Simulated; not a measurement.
Write the native input for the program that does the following.

```
Task                : relaxation of cell and atoms
Functional          : PBEsol
Potentials or basis : built-in PAW
Cutoff              : 420 eV (not typed: the program's choice for these potentials)
k mesh              : 7 × 7 × 4
Occupations         : fermi-dirac, width 0.05 eV
Spin                : no spin polarisation
```

The system is Cd2SeS.

```
Cd Se S
1.0
     4.29765    0.00000    0.00000
    -2.14883    3.72188    0.00000
     0.00000    0.00000    7.00787
Cd Se S
2 1 1
Cartesian
  0.0000 2.4813 0.0676
  0.0000 0.0000 3.4354
  0.0000 2.4813 4.3851
  0.0000 0.0000 0.8576
```

The cell comes from a database or a generator and needn't be the stable form of this composition.

One way to write it, as run:

input.yaml

```yaml
crystal:
  lattice:
    - [4.2976524075, 0.0, 0.0]
    - [-2.1488262038, 3.7218761616, 0.0]
    - [0.0, 0.0, 7.0078730001]
  atoms:
    - { symbol: Cd, position: [0.3333333333, 0.6666666667, 0.009644] }
    - { symbol: Cd, position: [0.0, 0.0, 0.490227] }
    - { symbol: Se, position: [0.3333333333, 0.6666666667, 0.625746] }
    - { symbol: S, position: [0.0, 0.0, 0.122382] }
hamiltonian:
  xc: pbesol
  pseudopotentials: { kind: paw }
kpoints:
  mp_grid: { grid: [7, 7, 4] }
scf:
  occupations: { method: fermi_dirac, width: 0.05 }
output:
  forces: true
  stress: true
  eigenvalues: true
relax:
  f_tol: 0.01
  max_steps: 40
  cell: { stress_tol: 0.05 }
```

Potentials or basis: built-in PAW.

Launch:

```console
$ dft run input.yaml --threads 2 --pin off --max-ram 5632MiB --backend cpu --events-out ev --progress --plain --runs-dir out
```

Results of the run:

```yaml
Relaxed_volume: 26.37 Å³/atom
Relaxed_cell: a = 4.210 Å, b = 4.210 Å, c = 6.873 Å, α = 90.00°, β = 90.00°, γ = 120.00°
Space_group_after_relaxing_to_0.05_Å: P3m1 (No. 156)
Energy_gained_by_relaxing: 16.2 meV/atom
Ionic_steps: 5
Pressure_after_relaxing: 0.0 GPa
Largest_force_after_relaxing: 0.007 eV/Å
Band_gap_on_the_k_mesh: 0.67 eV, direct
```

Caveat: odd divisions of the mesh miss points on the zone boundary, where band edges often lie, so the gap on the mesh can be too wide; the plane-wave basis is chosen anew once the cell has moved, so the energies of steps on either side of that aren't comparable; the PAW data sets come from PBE, with cores solved anew for the run's functional, which leaves a small shift of forces and pressure.

It took 24 s on 2 threads of Arm Neoverse V2, with other jobs on the host, peak memory 0.42 GiB.
